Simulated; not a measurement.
Relaxed (001) slab cut from InSb (space group Cmc2_1 (No. 36)); the slab's formula is InSb, its outer planes Sb (top) and In (bottom):

```yaml
crystal:
  lattice:
    - [4.59755, 0.00000, 0.00000]
    - [2.29985, 3.98098, 0.00000]
    - [0.00000, 0.00000, 27.30313]
  atoms:
    - { symbol: In, position: [0.66703, 0.66703, 0.27542] }
    - { symbol: Sb, position: [0.33374, 0.33374, 0.30693] }
    - { symbol: In, position: [0.33314, 0.33314, 0.41343] }
    - { symbol: Sb, position: [0.66644, 0.66644, 0.44675] }
    - { symbol: In, position: [0.66670, 0.66670, 0.55203] }
    - { symbol: Sb, position: [0.33340, 0.33340, 0.58571] }
    - { symbol: In, position: [0.33313, 0.33313, 0.69163] }
    - { symbol: Sb, position: [0.66643, 0.66643, 0.72809] }
```

These are results of an electronic-structure code, DFT PBEsol, scalar-relativistic, plane waves, PAW, not measurements. Cutoff 420 eV; k points 9×9×1 on the computed 8-atom cell (Γ-centred); Gaussian smearing, width 0.10 eV; no spin polarisation. A dipole correction removes the field between periodic images along c.

The potential is the smooth part; its values at the atoms depend on the PAW datasets.

Task: How does the plane-averaged electrostatic potential energy of an electron run along c, counted from the Fermi level?

Result: (z (Å), V (eV)): (2.56, 3.56), (2.84, 3.56), (3.13, 3.56), (3.41, 3.56), (3.70, 3.56), (3.98, 3.56), (4.27, 3.55), (4.55, 3.54), (4.83, 3.52), (5.12, 3.48), (5.40, 3.41), (5.69, 3.26), (5.97, 2.97), (6.26, 2.40), (6.54, 1.21), (6.83, -1.27), (7.11, -4.13), (7.39, -6.63), (7.68, -8.63), (7.96, -8.90), (8.25, -7.32), (8.53, -5.20), (8.82, -3.37), (9.10, -1.11), (9.39, 1.26), (9.67, 2.50), (9.95, 2.63), (10.24, 1.84), (10.52, -0.29), (10.81, -3.15), (11.09, -5.57), (11.38, -7.63), (11.66, -8.50), (11.95, -7.42), (12.23, -5.39), (12.51, -3.71), (12.80, -1.75), (13.08, 0.68), (13.37, 2.47), (13.65, 2.97), (13.94, 2.52), (14.22, 0.86), (14.50, -1.94), (14.79, -4.50), (15.07, -6.63), (15.36, -8.03), (15.64, -7.53), (15.93, -5.63), (16.21, -3.85), (16.50, -2.07), (16.78, 0.27), (17.06, 2.48), (17.35, 3.43), (17.63, 3.38), (17.92, 2.34), (18.20, -0.09), (18.49, -2.78), (18.77, -4.84), (19.06, -6.58), (19.34, -7.10), (19.62, -5.82), (19.91, -4.04), (20.19, -2.57), (20.48, -0.66), (20.76, 1.76), (21.05, 3.68), (21.33, 4.58), (21.61, 5.02), (21.90, 5.22), (22.18, 5.32), (22.47, 5.37), (22.75, 5.39), (23.04, 5.40), (23.32, 5.41), (23.61, 5.41), (23.89, 5.41), (24.17, 5.41), (24.46, 5.41), (24.74, 5.41)

The vacuum level lies 5.41 eV (top face) and 3.56 eV (bottom face) above the Fermi level.

Spin-orbit coupling is left out, which matters for the bands of heavy elements.

The reference crystal is a form of InSb, which isn't its usual structure.

Cost: 1 run of about 8.7 core-minutes, on Intel Xeon Platinum 8259CL (Skylake/Cascade Lake) (shared hosts).